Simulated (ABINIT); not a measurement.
Runs of ABINIT 10.8.3 (patched build) on NbAl3. The structure is tetragonal, space group I4/mmm (No. 139). The conventional cell has a = 3.834 Å, b = 3.834 Å, c = 8.585 Å, α = 90.00°, β = 90.00°, γ = 90.00°. Nb (site symmetry 4/mmm) has 12 Al at 2.71 to 2.88 Å as nearest neighbours. Al (site symmetry -4m2) is surrounded by 8 Al at 2.71 to 2.88 Å and 4 Nb at 2.88 Å. Around Al (site symmetry 4/mmm) lie 4 Nb at 2.71 Å and 8 Al at 2.88 Å. The cell comes from a database or a generator and needn't be the stable form of this composition.

```tsv
level	potentials or basis	k mesh	optimiser	force threshold (eV/Å)	dispersion computed by	cell freedom (optcell)	optimiser (ionmov)	mesh quality	gap on the mesh (eV)	pressure (GPa)	relaxed volume (Å³/atom)
PBE+D3(BJ)	JTH PAW PBE v2.0	6 × 6 × 6	BFGS	0.05	simple-dftd3 1.7.0	-	-	coarse	none	0.0	15.42
PBE+D4	JTH PAW PBE v2.0	6 × 6 × 6	BFGS	0.05	dftd4 4.3.1	-	-	coarse	none	0.0	15.57
PBE	JTH PAW PBE v2.0	6 × 6 × 6	BFGS	0.05	-	-	-	coarse	none	0.0	16.00
PBE+D3	JTH PAW PBE v2.0	6 × 6 × 6	BFGS	0.05	simple-dftd3 1.7.0	-	-	coarse	none	0.0	(a)
LDA	JTH PAW LDA v2.0	10 × 10 × 10	-	-	-	2	22	not flagged	none	0.0	(b)
```

Alike in all rows: task relaxation of cell and atoms; no spin polarisation; cell relaxed; cutoff (eV) 435; smearing fermi-dirac 0.05 eV.

Problem. Fill in the values left out.

Solution. (a) 15.53; (b) 15.29.

Caveats: some runs use coarse meshes; pairwise dispersion overbinds metals, which lowers pressure and volume (some runs).

A k mesh can miss the band edges, and the runs leave out spin-orbit coupling on Nb.

A gap of «none» marks a metal or a gap under the smearing width.

Wall-clock times with 4 atoms in the input: PBE+D3(BJ) cell relaxation, 82 s; PBE cell relaxation, 86 s; PBE+D4 cell relaxation, 90 s; PBE+D3 cell relaxation, 97 s; LDA cell relaxation, 5.4 min. They ran on one thread of Arm Neoverse V2 or Intel Xeon Platinum 8375C (Ice Lake). Launch command of the longest: `abinit run.abi > log 2>&1`. This isn't a like-for-like benchmark. The hosts were shared, so the times are rough.
